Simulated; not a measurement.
# Calculation log, LiHg (Pm-3m) (relaxation)

Computed with PBEsol, PAW on the program's default frozen-core files (fitted under PBE), scalar-relativistic; not a measurement.

Command:

```sh
dft run input.yaml --threads 1 --pin off --max-ram 3072MiB --backend cpu --events-out ev --progress --plain --runs-dir out
```

Input file:

```yaml
crystal:
  lattice:
    - [3.287, 0.0, 0.0]
    - [0.0, 3.287, 0.0]
    - [0.0, 0.0, 3.287]
  atoms:
    - { symbol: Li, position: [0.0, 0.0, 0.0] }
    - { symbol: Hg, position: [0.5, 0.5, 0.5] }
kpoints:
  mp_grid: { grid: [12, 12, 12] }
scf:
  occupations: { method: fermi_dirac, width: 0.1 }
hamiltonian:
  xc: pbesol
  pseudopotentials: { kind: paw }
relax:
  f_tol: 0.002
  max_steps: 80
  cell: {}
output:
  forces: true
  stress: true
```

The program printed:

```
Warning: RAYON_NUM_THREADS=1 ignored (pool sized by the plan → 1); use --threads N
Engine: dft, aarch64-unknown-linux-gnu
Pseudopotentials: kind: paw
Pseudopotential: Li, paw, valence charge 3, recommended cutoff 420 eV (normal), Li.paw
Pseudopotential: Hg, paw, valence charge 20, recommended cutoff 420 eV (normal), Hg.paw
Functional definition: PBEsol
  exchange = pbesol_x
  correlation = pbesol_c
Crystal: 2 atoms, lattice volume = 35.514 Å³
Basis set: ecut = 420 eV, 739 PW (Γ), exchange–correlation on 48×48×48 points (8 copies of the dense FFT grid, shifted against one another)
Bands: 16, of which v1, the nominal top of the filled ones, is band 12 counted from 1 (11 counted from 0)
Symmetry: 48 space group operations
Space group: Pm-3m (ITA 221), of the structure as read, at distance tolerance 3.3e-5 Å
k-points: 84 of 1728
Non-local potential: Li, projectors of the file, l = 0: 3, l = 1: 2, l = 2: 1
Non-local potential: Hg, projectors of the file, l = 0: 3, l = 1: 2, l = 2: 2, l = 3: 1
PAW form: soft (Blöchl's): semilocal exchange-correlation on the pseudo side does not see the compensation charge
[... 55 lines left out ...]
E sigma→0 (E₀):  -13871.854488 eV
Entropy (-TS):   -0.019808 eV (-9.904 meV/atom)
Fermi energy:    11.481189 eV
--- Per-component energies (eV) ---
  E_band       = -524.004670
  E_kinetic    = 626.777916
  E_local      = -2967.434386  (includes V_loc(G=0)·N_el)
  E_nonlocal   = 41.339195
  E_hartree    = 1253.454394
  E_xc         = -230.652944
  E_vxc        = -276.919369  (∫ρ·V_xc dr)
  E_paw        = -9819.501742  (= ΣΔE_a)
  E_vpaw       = -454.677621  (= ΣTr[D̂ρ^β])
  E_aug_tail   = 0.000881  (compensation charges beyond the density's cutoff)
  E_ewald      = -2776.156550
  E_core_change = 0.328651  (= ΣΔE_core)
  E_smearing   = -0.019808  (= −TS)
  E_closure    = -0.000000  (closes the sum)
  Σ components = -13871.864392   (vs F -13871.864392, Δ=0.00e0)
--- Forces (eV/Å), atoms counted from 1 ---
  atom   1  Li     0.00000000    -0.00000000     0.00000000
  atom   2  Hg     0.00000000     0.00000000     0.00000000
  max |Σ_I F_I| component: 6.30e-30 eV/Å
--- Stress (GPa, compression-positive) ---
       -0.018206       0.000000      -0.000000
        0.000000      -0.018206       0.000000
       -0.000000       0.000000      -0.018206
  P = ⅓ Tr σ = -0.0182 GPa (-0.182 kbar)
--- Relaxed structure (3 steps of the walk, 3 accepted, 1 SCFs on fresh bases) ---
  F+E_penalty+E_count = -13871.86439243 eV   max|allowed force component| = 3.160e-30 eV/Å   (the final SCF, on the basis selected at the relaxed cell)
  cell:  # Å, volume = 34.6190 Å³
    - [3.2591546521807575, -2.4395112628904986e-33, -1.283953296258157e-34]
    - [-8.9876730738071e-34, 3.2591546521807575, 9.629649721936178e-35]
    - [-2.5679065925163143e-34, 3.209883240645393e-35, 3.2591546521807575]
  atoms:
    - { symbol: Li, position: [-1.562462179813399e-34, -7.812310899052784e-35, -7.812310899049232e-35] }
    - { symbol: Hg, position: [0.5, 0.5, 0.5] }
```

The run converged.

**Relaxation**

Relaxation of a crystal by Kohn-Sham DFT from the given cell to forces under 2 meV/angstrom; pressure positive in compression.

```
Energy change           : -1.41 meV/atom
Volume change           : -2.52 %
Length change (a, b, c) : -0.847, -0.847, -0.847 %
Start pressure          : -0.96 GPa
```

Keep in mind: frozen-core PAW files fitted under PBE, their cores solved anew for the functional of the run; no spin-orbit coupling on heavy atoms.

It took 8.8 s on 1 thread of Arm Neoverse V1 (shared host), peak memory 0.33 GiB.
